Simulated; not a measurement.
# Si7Ge: input, output and frames of a trajectory

Method: DFT PBE, scalar-relativistic, plane waves, PAW. Cutoff 420 eV, shifted (0.5, 0.5, 0.5 steps) 2×2×2 k-points, Fermi–Dirac smearing of 0.039 eV. The mesh is coarse. No spin polarisation.

16 atoms, starting at 1.01 times the perfect crystal's volume (space group P-43m, the cell as given, not relaxed at this level); Langevin thermostat and barostat at 450 K (friction 0.005 fs⁻¹), target pressure 0 GPa; 38 steps of 1.5 fs. The run is short and not equilibrated. The steps keep the starting cell's plane waves.

The calculation finished and met its thresholds.

Command:
```bash
dft run input.yaml --threads 4 --pin off --max-ram 5120MiB --backend cpu --events-out ev --progress --plain --runs-dir out
```

Input:
```yaml
crystal:
  lattice:
    - [-5.4835526621, 5.4835526621, 0.0]
    - [0.0, 5.4835526621, -5.4835526621]
    - [-5.4835526621, 0.0, -5.4835526621]
  atoms:
    - { symbol: Si, position: [0.626307605, 0.626307605, 0.121077185] }
    - { symbol: Si, position: [0.126307605, 0.126307605, 0.621077185] }
    - { symbol: Si, position: [0.0, 0.5, 0.0] }
    - { symbol: Si, position: [0.5, 0.0, 0.5] }
    - { symbol: Si, position: [0.5, 0.0, 0.0] }
    - { symbol: Si, position: [0.0, 0.5, 0.5] }
    - { symbol: Si, position: [0.5, 0.5, 0.0] }
    - { symbol: Si, position: [0.0, 0.0, 0.5] }
    - { symbol: Si, position: [0.626307605, 0.626307605, 0.626307605] }
    - { symbol: Si, position: [0.126307605, 0.126307605, 0.126307605] }
    - { symbol: Si, position: [0.626307605, 0.121077185, 0.626307605] }
    - { symbol: Si, position: [0.126307605, 0.621077185, 0.126307605] }
    - { symbol: Si, position: [0.121077185, 0.626307605, 0.626307605] }
    - { symbol: Si, position: [0.621077185, 0.126307605, 0.126307605] }
    - { symbol: Ge, position: [0.5, 0.5, 0.5] }
    - { symbol: Ge, position: [0.0, 0.0, 0.0] }
basis:
  ecutwfc: 420
kpoints:
  mp_grid: { grid: [2, 2, 2], shift: [0.5, 0.5, 0.5] }
hamiltonian:
  xc: pbe
scf:
  occupations: { method: fermi_dirac, width: 0.0388 }
  lower_state_search: "off"
  convergence: { dr2_threshold: 1.0e-07 }
output:
  forces: true
  stress: true
md:
  timestep: 1.5
  n_steps: 38
  ensemble: npt_langevin
  temperature: 450.0
  initial_velocities: maxwell_boltzmann
  seed: 52870
  friction: 0.005
  pressure: 0.0
```

Output (its end):
```
...
Fermi energy:    6.535507 eV
--- Per-component energies (eV) ---
  E_band       = -278.804119
  E_kinetic    = 780.807494
  E_local      = -6443.884762  (includes V_loc(G=0)·N_el)
  E_nonlocal   = 1198.966880
  E_hartree    = 2812.997338
  E_xc         = -920.577199
  E_vxc        = -779.444050  (∫ρ·V_xc dr)
  E_paw        = -11218.614929  (= ΣΔE_a)
  E_vpaw       = -661.245170  (= ΣTr[D̂ρ^β])
  E_aug_tail   = 0.000671  (compensation charges beyond the density's cutoff)
  E_ewald      = -3700.280622
  E_smearing   = -0.000003  (= −TS)
  E_closure    = -0.000000  (closes the sum)
  Σ components = -17490.585132   (vs F -17490.585132, Δ=0.00e0)
--- Forces (eV/Å), atoms counted from 1 ---
  atom   1  Si    -0.95935080     0.46913862    -0.55268860
  atom   2  Si     0.32319974     0.01980335    -0.42225261
  atom   3  Si    -0.35035054     0.20815242    -0.31322025
  atom   4  Si     0.60107490     0.12491822     0.28796276
  atom   5  Si    -0.06781329    -0.12570408    -0.05539155
  atom   6  Si     0.44889770    -1.19089501     0.63392185
  atom   7  Si    -0.21285356    -0.11488106     0.93600241
  atom   8  Si    -0.69211639    -0.69027146    -0.29192061
  atom   9  Si     0.17051287     0.46627860     0.04930968
  atom  10  Si     0.54558854     0.29807498     0.54905717
  atom  11  Si     0.14323351     0.63872970     0.22078682
  atom  12  Si     0.45515308    -0.63687275    -0.04722403
  atom  13  Si    -1.03945392     1.27619552    -1.12417877
  atom  14  Si    -0.80057390     0.08132475     0.18641035
  atom  15  Ge     0.51154321    -0.50465358     0.10662270
  atom  16  Ge     0.92330620    -0.31934060    -0.16319803
  max |Σ_I F_I| component: 2.64e-6 eV/Å
--- Stress (GPa, compression-positive) ---
       -0.786210       0.581083      -0.170053
        0.581083      -0.311955       0.591014
       -0.170053       0.591014      -0.516507
  P = ⅓ Tr σ = -0.5382 GPa (-5.382 kbar)
--- MD trajectory: 38 steps, t = 0.0 → 57.0 fs ---
  final state: T = 175.2 K   F+E_penalty+E_count = -17490.58507434 eV   E_kin = 0.362383 eV
  conserved energy: peak-to-peak 1.233e-3 eV (7.705e-5 eV/atom) over 57.0 fs
  cell: V = 334.6877 Å³ at the end; means of 39 rows, the approach among them: V = 334.3112 Å³, P_inst = -0.1971 GPa
  mean static stress (GPa): xx -0.4300  yy -0.3345  zz -0.2977  yz 1.1307  xz -0.8973  xy 1.1075
  the result is of one more SCF, on plane waves selected at the last cell: its energy does not rank with the rows'
```

Frames along the run (Å, eV/Å; dE is the potential energy from the first frame):

```xyz
16
Lattice="-5.484 5.484 0.000 0.000 5.484 -5.484 -5.484 0.000 -5.484" Properties=species:S:1:pos:R:3:forces:R:3 pbc="T T T" time_fs=0.00 dE_eV=0.0000 T_K=422
Si   -4.098    6.869   -4.098    0.010    0.034    0.010
Si   -4.098    1.385   -4.098    0.010    0.034    0.010
Si    0.000    2.742   -2.742    0.029   -0.016    0.015
Si   -5.484    2.742   -2.742    0.029   -0.016    0.016
Si   -2.742    2.742    0.000    0.016   -0.016    0.029
Si   -2.742    2.742   -5.484    0.016   -0.015    0.029
Si   -2.742    5.484   -2.742    0.016   -0.029    0.016
Si   -2.742    0.000   -2.742    0.016   -0.029    0.016
Si   -6.869    6.869   -6.869   -0.057    0.057   -0.057
Si   -1.385    1.385   -1.385   -0.057    0.057   -0.057
Si   -6.869    4.098   -4.098   -0.034   -0.010    0.010
Si   -1.385    4.098   -4.098   -0.034   -0.010    0.010
Si   -4.098    4.098   -6.869    0.010   -0.010   -0.034
Si   -4.098    4.098   -1.385    0.010   -0.010   -0.034
Ge   -5.484    5.484   -5.484    0.012   -0.012    0.012
Ge    0.000    0.000    0.000    0.012   -0.012    0.012
16
Lattice="-5.484 5.484 0.000 0.000 5.484 -5.484 -5.484 0.000 -5.484" Properties=species:S:1:pos:R:3:forces:R:3 pbc="T T T" time_fs=4.50 dE_eV=0.0564 T_K=396
Si   -4.104    6.874   -4.126    0.212    0.010    0.422
Si   -4.118    1.371   -4.104    0.072    0.185    0.343
Si    0.016    2.748   -2.735    0.169   -0.113    0.040
Si   -5.496    2.751   -2.720   -0.089   -0.243   -0.232
Si   -2.752    2.737   -0.015    0.120    0.151   -0.008
Si   -2.724    2.713   -5.453   -0.412    0.345   -0.141
Si   -2.736    5.477   -2.752   -0.113   -0.099   -0.054
Si   -2.748   -0.011   -2.746    0.203    0.128   -0.065
Si   -6.898    6.874   -6.852    0.280   -0.197   -0.262
Si   -1.373    1.390   -1.387   -0.340    0.043   -0.254
Si   -6.861    4.096   -4.116   -0.179   -0.080    0.159
Si   -1.353    4.070   -4.105   -0.279    0.286    0.168
Si   -4.095    4.118   -6.861    0.219   -0.380    0.115
Si   -4.129    4.104   -1.383    0.408    0.085   -0.120
Ge   -5.471    5.487   -5.477   -0.273    0.035   -0.192
Ge   -0.011    0.011   -0.008    0.003   -0.155    0.081
16
Lattice="-5.486 5.486 0.000 0.000 5.486 -5.486 -5.486 0.000 -5.486" Properties=species:S:1:pos:R:3:forces:R:3 pbc="T T T" time_fs=9.00 dE_eV=0.1973 T_K=321
Si   -4.107    6.879   -4.147    0.376   -0.005    0.712
Si   -4.138    1.358   -4.110    0.143    0.302    0.666
Si    0.030    2.748   -2.731    0.326   -0.161    0.113
Si   -5.510    2.764   -2.706   -0.224   -0.505   -0.435
Si   -2.765    2.738   -0.032    0.217    0.258   -0.036
Si   -2.710    2.686   -5.424   -0.742    0.657   -0.241
Si   -2.730    5.475   -2.758   -0.212   -0.201   -0.133
Si   -2.757   -0.028   -2.747    0.370    0.352   -0.194
Si   -6.930    6.882   -6.840    0.640   -0.394   -0.448
Si   -1.365    1.392   -1.392   -0.607    0.035   -0.396
Si   -6.861    4.097   -4.134   -0.280   -0.140    0.262
Si   -1.322    4.044   -4.109   -0.522    0.577    0.254
Si   -4.090    4.134   -6.855    0.296   -0.728    0.253
Si   -4.161    4.112   -1.385    0.776    0.170   -0.180
Ge   -5.460    5.492   -5.473   -0.525    0.073   -0.367
Ge   -0.022    0.020   -0.017   -0.032   -0.291    0.169
16
Lattice="-5.490 5.490 0.000 0.000 5.490 -5.490 -5.490 0.000 -5.490" Properties=species:S:1:pos:R:3:forces:R:3 pbc="T T T" time_fs=13.50 dE_eV=0.3511 T_K=248
Si   -4.111    6.887   -4.166    0.527   -0.015    0.920
Si   -4.161    1.347   -4.115    0.215    0.389    0.901
Si    0.047    2.748   -2.731    0.437   -0.172    0.219
Si   -5.530    2.774   -2.692   -0.286   -0.677   -0.606
Si   -2.778    2.742   -0.045    0.282    0.332   -0.050
Si   -2.705    2.664   -5.402   -0.904    0.890   -0.244
Si   -2.727    5.475   -2.765   -0.270   -0.256   -0.205
Si   -2.763   -0.041   -2.749    0.455    0.519   -0.293
Si   -6.960    6.891   -6.837    0.893   -0.559   -0.536
Si   -1.362    1.400   -1.399   -0.782    0.031   -0.494
Si   -6.868    4.096   -4.145   -0.292   -0.130    0.273
Si   -1.295    4.024   -4.109   -0.737    0.788    0.221
Si   -4.084    4.148   -6.849    0.330   -0.994    0.283
Si   -4.187    4.124   -1.390    1.014    0.207   -0.204
Ge   -5.452    5.498   -5.474   -0.814    0.073   -0.451
Ge   -0.033    0.029   -0.028   -0.068   -0.425    0.267
16
Lattice="-5.497 5.497 0.000 0.000 5.497 -5.497 -5.497 0.000 -5.497" Properties=species:S:1:pos:R:3:forces:R:3 pbc="T T T" time_fs=18.00 dE_eV=0.4447 T_K=202
Si   -4.117    6.899   -4.177    0.671   -0.035    0.983
Si   -4.186    1.337   -4.112    0.304    0.418    0.954
Si    0.068    2.752   -2.727    0.402   -0.190    0.289
Si   -5.550    2.775   -2.684   -0.295   -0.688   -0.690
Si   -2.793    2.750   -0.060    0.327    0.316   -0.017
Si   -2.709    2.647   -5.385   -0.908    1.029   -0.235
Si   -2.725    5.472   -2.775   -0.283   -0.180   -0.178
Si   -2.767   -0.049   -2.751    0.436    0.552   -0.318
Si   -6.980    6.903   -6.841    0.930   -0.716   -0.525
Si   -1.364    1.405   -1.410   -0.852    0.080   -0.534
Si   -6.881    4.092   -4.154   -0.264   -0.083    0.252
Si   -1.275    4.015   -4.105   -0.864    0.853    0.081
Si   -4.084    4.159   -6.840    0.453   -1.125    0.244
Si   -4.206    4.136   -1.398    1.100    0.216   -0.227
Ge   -5.447    5.503   -5.474   -1.065    0.096   -0.461
Ge   -0.043    0.038   -0.040   -0.093   -0.543    0.383
16
Lattice="-5.506 5.506 0.000 0.000 5.506 -5.506 -5.506 0.000 -5.506" Properties=species:S:1:pos:R:3:forces:R:3 pbc="T T T" time_fs=22.50 dE_eV=0.4480 T_K=186
Si   -4.119    6.915   -4.183    0.691   -0.104    0.956
Si   -4.216    1.337   -4.106    0.404    0.331    0.897
Si    0.090    2.756   -2.720    0.326   -0.152    0.275
Si   -5.576    2.771   -2.690   -0.200   -0.517   -0.593
Si   -2.808    2.756   -0.074    0.403    0.277    0.021
Si   -2.725    2.639   -5.370   -0.700    1.040   -0.333
Si   -2.729    5.469   -2.784   -0.191   -0.065   -0.166
Si   -2.770   -0.049   -2.757    0.358    0.457   -0.327
Si   -6.995    6.914   -6.853    0.758   -0.756   -0.367
Si   -1.368    1.411   -1.425   -0.875    0.124   -0.505
Si   -6.896    4.089   -4.169   -0.282    0.025    0.244
Si   -1.263    4.012   -4.101   -0.921    0.853   -0.050
Si   -4.083    4.166   -6.832    0.532   -1.086    0.179
Si   -4.213    4.146   -1.409    0.909    0.179   -0.241
Ge   -5.452    5.515   -5.479   -1.143    0.097   -0.448
Ge   -0.050    0.050   -0.052   -0.070   -0.704    0.458
16
Lattice="-5.514 5.514 0.000 0.000 5.514 -5.514 -5.514 0.000 -5.514" Properties=species:S:1:pos:R:3:forces:R:3 pbc="T T T" time_fs=27.00 dE_eV=0.3920 T_K=207
Si   -4.117    6.928   -4.179    0.663   -0.179    0.801
Si   -4.240    1.342   -4.095    0.467    0.187    0.739
Si    0.111    2.758   -2.711    0.147   -0.067    0.213
Si   -5.604    2.760   -2.699    0.036   -0.221   -0.388
Si   -2.812    2.758   -0.087    0.328    0.269    0.128
Si   -2.739    2.640   -5.359   -0.503    0.946   -0.437
Si   -2.735    5.461   -2.792   -0.041    0.110   -0.168
Si   -2.768   -0.047   -2.762    0.203    0.273   -0.324
Si   -7.005    6.921   -6.867    0.522   -0.786   -0.172
Si   -1.382    1.418   -1.440   -0.682    0.119   -0.466
Si   -6.908    4.080   -4.181   -0.302    0.177    0.222
Si   -1.257    4.016   -4.102   -0.838    0.768   -0.072
Si   -4.078    4.165   -6.821    0.565   -0.928    0.088
Si   -4.206    4.158   -1.420    0.517    0.029   -0.213
Ge   -5.461    5.526   -5.482   -1.091    0.095   -0.408
Ge   -0.058    0.061   -0.060    0.009   -0.794    0.457
16
Lattice="-5.519 5.519 0.000 0.000 5.519 -5.519 -5.519 0.000 -5.519" Properties=species:S:1:pos:R:3:forces:R:3 pbc="T T T" time_fs=30.00 dE_eV=0.3554 T_K=201
Si   -4.114    6.934   -4.175    0.613   -0.227    0.673
Si   -4.249    1.345   -4.086    0.453    0.107    0.589
Si    0.125    2.759   -2.706    0.011   -0.027    0.182
Si   -5.624    2.752   -2.707    0.240   -0.030   -0.224
Si   -2.813    2.756   -0.095    0.232    0.300    0.203
Si   -2.745    2.645   -5.352   -0.406    0.825   -0.488
Si   -2.736    5.456   -2.800    0.019    0.200   -0.114
Si   -2.766   -0.044   -2.766    0.083    0.110   -0.299
Si   -7.012    6.925   -6.874    0.378   -0.794   -0.067
Si   -1.396    1.422   -1.451   -0.462    0.104   -0.437
Si   -6.916    4.073   -4.187   -0.300    0.296    0.178
Si   -1.255    4.020   -4.103   -0.738    0.707   -0.066
Si   -4.072    4.161   -6.813    0.546   -0.760    0.018
Si   -4.200    4.165   -1.425    0.254   -0.068   -0.216
Ge   -5.469    5.533   -5.486   -1.014    0.065   -0.370
Ge   -0.064    0.069   -0.063    0.090   -0.808    0.437
16
Lattice="-5.525 5.525 0.000 0.000 5.525 -5.525 -5.525 0.000 -5.525" Properties=species:S:1:pos:R:3:forces:R:3 pbc="T T T" time_fs=34.50 dE_eV=0.3203 T_K=222
Si   -4.103    6.936   -4.163    0.455   -0.249    0.437
Si   -4.255    1.351   -4.072    0.375    0.005    0.338
Si    0.148    2.762   -2.696   -0.231   -0.034    0.089
Si   -5.652    2.740   -2.719    0.564    0.203    0.029
Si   -2.812    2.752   -0.100    0.108    0.326    0.279
Si   -2.752    2.659   -5.345   -0.276    0.575   -0.519
Si   -2.734    5.454   -2.815    0.077    0.249    0.038
Si   -2.762   -0.037   -2.769   -0.086   -0.171   -0.279
Si   -7.019    6.927   -6.884    0.205   -0.788    0.086
Si   -1.420    1.428   -1.469   -0.067    0.110   -0.308
Si   -6.927    4.059   -4.189   -0.293    0.509    0.058
Si   -1.255    4.027   -4.103   -0.531    0.612   -0.038
Si   -4.061    4.148   -6.800    0.487   -0.425   -0.069
Si   -4.186    4.171   -1.431   -0.130   -0.152   -0.206
Ge   -5.479    5.540   -5.490   -0.881    0.014   -0.282
Ge   -0.075    0.077   -0.064    0.225   -0.783    0.349
16
Lattice="-5.528 5.528 0.000 0.000 5.528 -5.528 -5.528 0.000 -5.528" Properties=species:S:1:pos:R:3:forces:R:3 pbc="T T T" time_fs=39.00 dE_eV=0.3192 T_K=200
Si   -4.080    6.929   -4.150    0.134   -0.164    0.199
Si   -4.261    1.359   -4.057    0.340   -0.103    0.112
Si    0.164    2.763   -2.688   -0.372   -0.053   -0.022
Si   -5.675    2.729   -2.725    0.810    0.398    0.203
Si   -2.809    2.748   -0.102    0.040    0.374    0.334
Si   -2.760    2.672   -5.343   -0.112    0.304   -0.446
Si   -2.732    5.454   -2.828    0.176    0.184    0.224
Si   -2.757   -0.028   -2.770   -0.312   -0.438   -0.262
Si   -7.019    6.919   -6.888    0.039   -0.697    0.207
Si   -1.442    1.434   -1.487    0.323    0.125   -0.129
Si   -6.934    4.055   -4.186   -0.299    0.603   -0.045
Si   -1.256    4.037   -4.104   -0.360    0.456   -0.011
Si   -4.049    4.130   -6.781    0.369   -0.068   -0.261
Si   -4.169    4.173   -1.436   -0.464   -0.196   -0.153
Ge   -5.489    5.542   -5.493   -0.662   -0.023   -0.166
Ge   -0.086    0.081   -0.061    0.349   -0.701    0.215
16
Lattice="-5.527 5.527 0.000 0.000 5.527 -5.527 -5.527 0.000 -5.527" Properties=species:S:1:pos:R:3:forces:R:3 pbc="T T T" time_fs=43.50 dE_eV=0.3465 T_K=196
Si   -4.051    6.916   -4.135   -0.211   -0.059   -0.021
Si   -4.266    1.363   -4.041    0.386   -0.132   -0.093
Si    0.181    2.757   -2.682   -0.457    0.021   -0.111
Si   -5.687    2.720   -2.724    0.926    0.527    0.248
Si   -2.806    2.745   -0.100    0.028    0.367    0.302
Si   -2.764    2.690   -5.347    0.036   -0.049   -0.217
Si   -2.725    5.456   -2.834    0.237    0.036    0.393
Si   -2.747   -0.021   -2.767   -0.518   -0.624   -0.285
Si   -7.013    6.904   -6.885   -0.100   -0.515    0.269
Si   -1.454    1.442   -1.504    0.582    0.148    0.062
Si   -6.938    4.054   -4.187   -0.252    0.626   -0.023
Si   -1.256    4.051   -4.105   -0.211    0.245    0.041
Si   -4.031    4.111   -6.759    0.125    0.287   -0.500
Si   -4.155    4.169   -1.440   -0.690   -0.157   -0.089
Ge   -5.500    5.544   -5.493   -0.358   -0.110   -0.060
Ge   -0.095    0.084   -0.059    0.476   -0.611    0.085
16
Lattice="-5.524 5.524 0.000 0.000 5.524 -5.524 -5.524 0.000 -5.524" Properties=species:S:1:pos:R:3:forces:R:3 pbc="T T T" time_fs=48.00 dE_eV=0.4077 T_K=197
Si   -4.019    6.899   -4.119   -0.516    0.045   -0.238
Si   -4.266    1.363   -4.026    0.430   -0.058   -0.243
Si    0.195    2.745   -2.679   -0.442    0.169   -0.189
Si   -5.694    2.720   -2.720    0.977    0.458    0.301
Si   -2.801    2.747   -0.094    0.061    0.260    0.232
Si   -2.762    2.714   -5.351    0.148   -0.492    0.107
Si   -2.709    5.449   -2.835    0.177   -0.052    0.610
Si   -2.735   -0.016   -2.760   -0.663   -0.741   -0.345
Si   -7.009    6.886   -6.872   -0.132   -0.255    0.197
Si   -1.453    1.450   -1.520    0.661    0.183    0.295
Si   -6.940    4.053   -4.184   -0.193    0.675   -0.006
Si   -1.256    4.068   -4.103   -0.025   -0.032    0.080
Si   -4.005    4.093   -6.743   -0.261    0.653   -0.737
Si   -4.144    4.158   -1.441   -0.841   -0.044   -0.050
Ge   -5.508    5.547   -5.491   -0.022   -0.250    0.040
Ge   -0.106    0.087   -0.054    0.642   -0.519   -0.053
16
Lattice="-5.519 5.519 0.000 0.000 5.519 -5.519 -5.519 0.000 -5.519" Properties=species:S:1:pos:R:3:forces:R:3 pbc="T T T" time_fs=52.50 dE_eV=0.4921 T_K=190
Si   -3.985    6.875   -4.102   -0.775    0.234   -0.431
Si   -4.262    1.360   -4.013    0.443    0.000   -0.340
Si    0.212    2.737   -2.676   -0.437    0.219   -0.255
Si   -5.687    2.723   -2.713    0.854    0.317    0.319
Si   -2.791    2.752   -0.089    0.026    0.076    0.125
Si   -2.758    2.731   -5.350    0.297   -0.917    0.426
Si   -2.690    5.437   -2.829    0.021   -0.103    0.792
Si   -2.725   -0.018   -2.755   -0.728   -0.760   -0.360
Si   -7.006    6.859   -6.856   -0.031    0.105    0.114
Si   -1.446    1.453   -1.532    0.667    0.237    0.441
Si   -6.940    4.050   -4.183   -0.061    0.690    0.096
Si   -1.261    4.084   -4.095    0.227   -0.339    0.049
Si   -3.976    4.073   -6.725   -0.678    1.028   -0.972
Si   -4.137    4.148   -1.442   -0.888    0.029    0.035
Ge   -5.511    5.546   -5.484    0.290   -0.394    0.103
Ge   -0.115    0.087   -0.050    0.771   -0.422   -0.142
16
Lattice="-5.511 5.511 0.000 0.000 5.511 -5.511 -5.511 0.000 -5.511" Properties=species:S:1:pos:R:3:forces:R:3 pbc="T T T" time_fs=57.00 dE_eV=0.5675 T_K=175
Si   -3.954    6.844   -4.087   -0.959    0.469   -0.553
Si   -4.246    1.359   -4.001    0.323    0.020   -0.422
Si    0.221    2.733   -2.675   -0.350    0.208   -0.313
Si   -5.668    2.727   -2.704    0.601    0.125    0.288
Si   -2.776    2.754   -0.083   -0.068   -0.126   -0.055
Si   -2.752    2.739   -5.341    0.449   -1.191    0.634
Si   -2.668    5.420   -2.818   -0.213   -0.115    0.936
Si   -2.721   -0.023   -2.753   -0.692   -0.690   -0.292
Si   -7.004    6.829   -6.836    0.171    0.466    0.049
Si   -1.432    1.450   -1.543    0.546    0.298    0.549
Si   -6.938    4.050   -4.180    0.143    0.639    0.221
Si   -1.265    4.095   -4.083    0.455   -0.637   -0.047
Si   -3.949    4.056   -6.709   -1.039    1.276   -1.124
Si   -4.134    4.135   -1.445   -0.801    0.081    0.186
Ge   -5.509    5.541   -5.471    0.512   -0.505    0.107
Ge   -0.124    0.085   -0.049    0.923   -0.319   -0.163
```

Wall times with 16 atoms in the input: PBE single point, 4.3 s; PBE dynamics run, 85 s. They ran on 4 threads (processor not recorded). The times give a sense of scale, and aren't a controlled comparison. The program was a development build.
